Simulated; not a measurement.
This input for CaIrSi3 was spoiled on purpose:

```yaml
crystal:
  lattice:
    - [-2.1089074698, 2.1089074698, 4.9431852272]
    - [2.1089074698, -2.1089074698, 4.9431852272]
    - [2.1089074698, 2.1089074698, -4.9431852272]
  atoms:
    - { symbol: Ca, position: [1.0001754979, 1.0001754979, 0.0] }
    - { symbol: Ir, position: [0.6471271663, 0.6471271663, 0.0] }
    - { symbol: Si, position: [0.4084919686, 0.4084919686, 0.0] }
    - { symbol: Si, position: [0.2591676887, 0.7591676887, 0.5] }
    - { symbol: Si, position: [0.7591676887, 0.2591676887, 0.5] }
basis:
  ecutwfc: 420
  ecutrho_ratio: 4
kpoints:
  mp_grid: { grid: [10, 10, 10] }
hamiltonian:
  xc: pbe
  hubbard: { sites: [{ species: Ir, l: f, u_eff: 30.0 }] }
scf:
  occupations: { method: gaussian, width: 0.05 }
  max_iter: 75
output:
  forces: true
  stress: true
magnetization:
  noncollinear: true
  spin_orbit: true
```

Launched as:
```sh
dft run input.yaml --threads 4 --pin off --max-ram 7168MiB --backend cpu --events-out ev --progress --plain --runs-dir out
```

**Question.** What is wrong with it?

**Answer.** A U on a shell that isn't there. Against the sound input: hamiltonian.hubbard: {"sites": [{"species": "Ir", "l": "f", "u_eff": 30.0}]} (the cap on iterations is only a precaution).

What the program printed:

```
Error: inconsistent input (hamiltonian.hubbard.sites[].l, hamiltonian.hubbard.sites[].shell): hamiltonian.hubbard: the Ir pseudopotential carries no l=3 pseudo-atomic shell — pick an l its table provides
```

The input was refused before any iteration. Cost: 0.08 s on 4 threads of AMD EPYC 9R45 96-Core Processor (Zen 5) (shared host), peak memory 0.13 GiB. The run before the change (PBE with spin–orbit coupling, 420 eV, 10×10×10 mesh) gave:

| run | P (GPa) | gap on the mesh (eV) | cell moment (μB) | largest force component (eV/Å) |
| --- | --- | --- | --- | --- |
| sound | 0.0 | metal | 0.00 (no moment typed) | 0.003 |

The chain of runs began from a structure of the Materials Project database, expanded in volume; all values here are this work's own. Such entries can be computed or ordered models and not known phases.
